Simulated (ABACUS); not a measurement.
# NbH2 under changes of volume

One of the cells (7.917 Å³/atom); the others are scaled copies at fixed shape and fractional positions:

```
Nb H
1.0
     0.00000    2.28150    2.28150
     2.28150    0.00000    2.28150
     2.28150    2.28150    0.00000
Nb H
1 2
Direct
  0.00000 0.00000 0.00000
  0.75000 0.75000 0.75000
  0.25000 0.25000 0.25000
```

```yaml
Program: ABACUS 3.10.1
Functional: PBE
Potentials_or_basis: PseudoDojo NC SR 0.4.1 PBE standard
Cutoff: 1361 eV
Density_cutoff: 5442 eV
Basis: DZP LCAO (the cutoffs set its grid)
k_mesh: 10 × 10 × 10
Occupations: fermi-dirac, width 0.05 eV
Spin: no spin polarisation
```

```csv
volume (Å³/atom),energy over the lowest point (meV/atom),pressure (GPa)
7.442,18.41,12.8
7.600,8.09,8.2
7.759,2.09,4.1
7.917,0.00,0.3
8.076,1.42,-3.1
8.234,?,?
8.392,13.42,-8.9
```

Task: What does the run at 8.234 Å³/atom give?

Result: Energy over the lowest point 5.97 meV/atom; pressure -6.1 GPa.

Worked out: A Birch-Murnaghan fit of order 3 (a polynomial in V^(-2/3)) to the other rows has its minimum at 7.93 Å³/atom with B0 = V·E''(V) = 176 GPa and B' = 4.2. It gives 6.00 meV/atom at 8.234 Å³/atom, against the run's 5.97, and -dE/dV = -6.1 GPa, against -6.1.

Energies are extrapolated to zero smearing.

Caveats: the atomic orbitals were generated for these runs and aren't a published set; the basis of atomic orbitals isn't converged, which shifts pressures, moduli and gaps.

Run times: 7 timed runs behind this (PBE equation of state; inputs of 3 atoms) took 3.2 to 3.5 s of wall time each (median 3.3 s), on 4 MPI ranks of Intel Xeon 6975P-C (Granite Rapids). Launch command: `OMP_NUM_THREADS=1 mpirun -np 4 abacus > log`. The hosts were shared, so the times are rough.
